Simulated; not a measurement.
Method: DFT PBE, scalar-relativistic, plane waves, PAW.

Settings: cutoff 420 eV, Γ-centred mesh 12×12×12 on the computed 4-atom cell, Gaussian smearing of 0.01 eV; no spin polarisation.

Structure with the computed forces (eV/Å) in the last three columns:

```xyz
4
Lattice="2.0901 1.2067 6.8213 -2.0901 1.2067 6.8213 0.0000 -2.4135 6.8213" Properties=species:S:1:pos:R:3:forces:R:3 pbc="T T T" pressure_GPa=-4.71
In    0.0000    0.0000   12.7870    0.0000    0.0000    0.0520
Ga    0.0000    0.0000    2.5537    0.0000    0.0000   -0.1070
P     0.0000    0.0000    0.0972    0.0000    0.0000    0.0690
P     0.0000    0.0000   10.1419    0.0000    0.0000   -0.0130
```

Stress tensor (GPa, compression positive):

```
-4.73  0.00  0.00
 0.00 -4.73  0.00
 0.00  0.00 -4.66
```

Time and hardware: the PBE single point behind this (4 atoms in its input) took 81 s on one thread (processor not recorded). The program was a development build.
